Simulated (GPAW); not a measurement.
# CuI (P6_3mc) in GPAW: single point with PBE

Aim: the single point of CuI with PBE.

Program: GPAW 26.7.0. These are calculated values, not measurements. Logs are shortened: lines on timing, memory, paths and dates and some standing lists are left out, and cuts for length are marked. The log counts tension as positive stress, the text compression.

## 1. The crystal as given

The structure is hexagonal, space group P6_3mc (No. 186). Conventional cell: a = 4.310 Å, b = 4.310 Å, c = 7.090 Å, α = 90.00°, β = 90.00°, γ = 120.00°. I (site symmetry 3m) is surrounded by 4 Cu at 2.62 to 2.73 Å. Cu (site symmetry 3m) has 4 I at 2.62 to 2.73 Å as nearest neighbours.

Measurements of this composition are mostly on another form, of space group No. 216.

## 2. Single point, PBE

Input file run.py:

```python
from ase.io import read
from gpaw import PW
from gpaw.dft import DFT

atoms = read('POSCAR')

dft = DFT(atoms,
          mode=PW(600),
          xc='PBE',
          kpts={'size': (7, 7, 4), 'gamma': True},
          occupations={'name': 'fermi-dirac', 'width': 0.05},
          nbands=34,
          convergence={'density': 1e-05, 'energy': 1e-05},
          maxiter=150,
          txt='gpaw.txt')
print(f'Energy: {dft.calculate_energy():.6f} eV')
print('Forces (eV/A):')
print(dft.calculate_forces().round(4))
print('Stress (eV/A^3):', dft.calculate_stress().round(6))
dft.write_gpw_file('gs.gpw')
```

Input file POSCAR:

```
CuI
1.0
    4.3100000000      0.0000000000      0.0000000000
   -2.1550000000      3.7325694903      0.0000000000
    0.0000000000      0.0000000000      7.0900000000
I Cu
2 2
Direct
    0.6666666667      0.3333333333      0.8850000000
    0.3333333333      0.6666666667      0.3850000000
    0.6666666667      0.3333333333      0.5000000000
    0.3333333333      0.6666666667      0.0000000000
```

Potentials or basis: GPAW PAW data sets (gpaw-data 1.2.1), pw.

On the command line:

```console
$ OMP_NUM_THREADS=1 python run.py
```

gpaw.txt:

```text
Diagonalizing LCAO Hamiltonian
Converting LCAO to pw mode

            I

        I   Cu

        Cu

Atoms  # Å, Bohr magnetons
|   | symbol |         x |        y |        z |    initial magnetic moments |
|---|--------|-----------|----------|----------|-----------------------------|
| 0 |      I |  2.155000 | 1.244190 | 6.274650 | ( 0.0000,  0.0000,  0.0000) |
| 1 |      I | -0.000000 | 2.488380 | 2.729650 | ( 0.0000,  0.0000,  0.0000) |
| 2 |     Cu |  2.155000 | 1.244190 | 3.545000 | ( 0.0000,  0.0000,  0.0000) |
| 3 |     Cu | -0.000000 | 2.488380 | 0.000000 | ( 0.0000,  0.0000,  0.0000) |

Unit cell  # Å
| periodic |         x |        y |        z |  lengths |     angles |
|----------|-----------|----------|----------|----------|------------|
|      yes |  4.310000 | 0.000000 | 0.000000 | 4.310000 |  90.000000 |
|      yes | -2.155000 | 3.732569 | 0.000000 | 4.310000 |  90.000000 |
|      yes |  0.000000 | 0.000000 | 7.090000 | 7.090000 | 120.000000 |

Number of symmetries: 6
Symmetry operations  # r_c * U_cc + t_c -> r_c
|   | kind |            matrix            |
|---|------|------------------------------|
| 0 |  σ   |  1, 1, 0,  0,-1, 0,  0, 0, 1 |
| 1 |  E   |  1, 0, 0,  0, 1, 0,  0, 0, 1 |
| 2 |  C3  |  0, 1, 0, -1,-1, 0,  0, 0, 1 |
| 3 |  σ   |  0,-1, 0, -1, 0, 0,  0, 0, 1 |
| 4 |  σ   | -1, 0, 0,  1, 1, 0,  0, 0, 1 |
| 5 |  C3  | -1,-1, 0,  1, 0, 0,  0, 0, 1 |

BZ-sampling:
  Number of BZ points: 196
  Number of IBZ points: 28

  Monkhorst-Pack size: [7, 7, 4]
  Monkhorst-Pack shift: [0.0, 0.0, 0.125]

K-points  # in reciprocal-cell coordinates
|     |                                coordinates |     weight |
|-----|--------------------------------------------|------------|
|   0 | (  0.00000000,   0.00000000,   0.00000000) | 0.00510204 |
|   1 | (  0.00000000,   0.00000000,   0.25000000) | 0.01020408 |
|   2 | (  0.00000000,   0.00000000,   0.50000000) | 0.00510204 |
|   3 | (  0.14285714,   0.00000000,  -0.25000000) | 0.03061224 |
|   4 | (  0.14285714,   0.00000000,   0.00000000) | 0.03061224 |
|   5 | (  0.14285714,   0.00000000,   0.25000000) | 0.03061224 |
|   6 | (  0.14285714,   0.00000000,   0.50000000) | 0.03061224 |
|   7 | (  0.28571429,  -0.14285714,   0.00000000) | 0.03061224 |
|   8 | (  0.28571429,  -0.14285714,   0.25000000) | 0.06122449 |
|   9 | (  0.28571429,  -0.14285714,   0.50000000) | 0.03061224 |
| ... |                                            |            |
|  27 | (  0.42857143,   0.42857143,   0.50000000) | 0.03061224 |

Plane wave coefficients: 3841
Cutoff: 600.0 eV

Spin-components: 1 (collinear spins)
Bands:           34
Projectors:      22
Spin-degeneracy: 2
Datatype:        complex128

Parallelization:
  kpt:    1
  domain: 1
  band:   1

Density:
  Valence electrons: 36.0
  Components: 1
  Grid points: [25 25 42]
  Charge: 0.0  # |e|

Potential:
  Grid points: [25 25 42]

species:
  I:
    name:    Iodine
    Z:       53.0
    valence: 7
    core:    46
    charge:  0.0  # [|e|]
    compensation charges:
      type: gauss
      rc: 0.37  # [Å]
      lmax: 2
    cutoffs:
      filter: 2.06  # [Å]
      core: 2.90  # [Å]
    projectors
    | kind |    occ | energy [eV] | rcut [Å] |
    |------|--------|-------------|----------|
    |   5s |  2.000 |     -17.382 |    1.164 |
    |   5p |  5.000 |      -7.088 |    1.164 |
    |    s |        |       9.829 |    1.164 |
    |    p |        |      20.123 |    1.164 |
    |    d |        |       0.000 |    1.164 |

    Using partial waves for I as LCAO basis

  Cu:
    name:    Copper
    Z:       29.0
    valence: 11
    core:    18
    charge:  0.0  # [|e|]
    compensation charges:
      type: gauss
      rc: 0.33  # [Å]
      lmax: 2
    cutoffs:
      filter: 2.06  # [Å]
      core: 2.43  # [Å]
    projectors
    | kind |    occ | energy [eV] | rcut [Å] |
    |------|--------|-------------|----------|
    |   4s |  1.000 |      -4.609 |    1.164 |
    |   4p |  0.000 |      -0.698 |    1.164 |
    |   3d | 10.000 |      -5.039 |    1.058 |
    |    s |        |      22.603 |    1.164 |
    |    p |        |      26.513 |    1.164 |
    |    d |        |      22.172 |    1.058 |

    Using partial waves for Cu as LCAO basis

Reference energy: -477124.495015  # eV

eigensolver:
  PPCG
  Converge bands: occupied
  niter=2

density mixing:
  MSR1-Mixer
  Pratt-step length: 0.05
  Maximum mixing coefficient: 0.75
  Old densities: 10
  SVD Regularization: 0.005
  Good broyden scale: 1.0
  Trust region scale: 1.0
  Backstep threshold: 4.0
  History deletion threshold: 6.0
  Fourier metric: weight=20.0, sigma=0.015

occupation numbers:
  Fermi-Dirac:
    width: 0.0500  # eV

poisson solver:
  ecut: 4800.0  # eV

xc functional:
  name: PBE with 2 nearest neighbor stencil

convergence criteria:
- Maximum integral of absolute [dens]ity change: 1e-05 electrons / valence electron
- Maximum [total energy] change in last 3 cyles: 1e-05 eV / valence electron
- Maximum integral of absolute [eigenst]ate change: 4e-08 eV^2 / valence electron
maximum number of iterations: 150

SCF iterations
|iter     | |      energy | eigst |  dens |
|---------|-|-------------|-------|-------|
|iter:   1| |  -11.255062 | +0.15 |       |
|iter:   2| |  -11.110723 | -2.08 | -1.32 |
|iter:   3| |  -10.891375 | -1.77 | -1.39 |
|iter:   4| |  -10.888450 | -3.52 | -1.77 |
|iter:   5| |  -10.885826 | -3.64 | -1.92 |
|iter:   6| |  -10.885826 | -5.09 | -3.01 |
|iter:   7| |  -10.885846c| -5.45 | -3.33 |
|iter:   8| |  -10.885839c| -5.94 | -3.49 |
|iter:   9| |  -10.885839c| -7.57c| -4.24 |
|iter:  10| |  -10.885839c| -7.58c| -4.69 |
|iter:  11| |  -10.885839c| -8.06c| -5.23c|
SCF steps: 11
Energy contributions relative to reference atoms: (reference = -477124.495015)

Energy contributions:
  Kinetic:           1.833288
  Coulomb:          -3.415287
  Zero:             -0.012970
  External:          0.000000
  Xc:               -9.290871
  Entropy:          -0.000000
  Spinorbit:         0.000000
  ----------------------------
  Free energy:     -10.885839
  Extrapolated:    -10.885839

Forces  # eV/Ang
|        x |        y |        z |
|----------|----------|----------|
| -0.00000 | -0.00000 | -0.16439 |  # I    0
|  0.00000 |  0.00000 | -0.16450 |  # I    1
| -0.00000 |  0.00000 |  0.16445 |  # Cu   2
|  0.00000 |  0.00000 |  0.16450 |  # Cu   3

Stress tensor  # eV/Ang^3
|         x |         y |        z |
|-----------|-----------|----------|
| -0.002929 |  0.000000 | 0.000000 |
|  0.000000 | -0.002929 | 0.000000 |
|  0.000000 |  0.000000 | 0.003680 |

Writing to gs.gpw (mode='')

  __  _  _
 | _ |_)|_||  |
 |__||  | ||/\| - 26.7.0

Input parameters:
  mode=PW(ecut=600.0),
  convergence={'density': 1e-05, 'energy': 1e-05},
  kpts=MonkhorstPack(size=(7, 7, 4), gamma=True),
  maxiter=150,
  nbands=34,
  occupations=Occupations(name='fermi-dirac', width=0.05),
  xc=XC(name='PBE')
# Writing to gs.gpw (mode='')
```

It took 56 s on 1 thread of Intel Xeon Platinum 8488C (Sapphire Rapids), shared host; peak memory 0.25 GiB.

What came out:

```
Free energy            : -10.8858 eV
Pressure               : 0.1 GPa
Largest force          : 0.165 eV/Å
Band gap on the k mesh : 1.12 eV, direct
```

Forces in eV/Å, atoms in the order of the input:
```
I    0.000  0.000 -0.164
I    0.000  0.000 -0.165
Cu   0.000  0.000  0.164
Cu   0.000  0.000  0.165
```

Stress tensor (GPa, compression positive):
```
 0.47  0.00  0.00
 0.00  0.47  0.00
 0.00  0.00 -0.59
```

Caveat: with these Cu and Au data sets, volumes or pressures lay over 1.5 % or 2 GPa off other programs in two to four cells of ten; spin-orbit coupling is left out, which moves the levels of the heavy elements. PBE gaps usually lie below the measured ones, often by a third to a half.
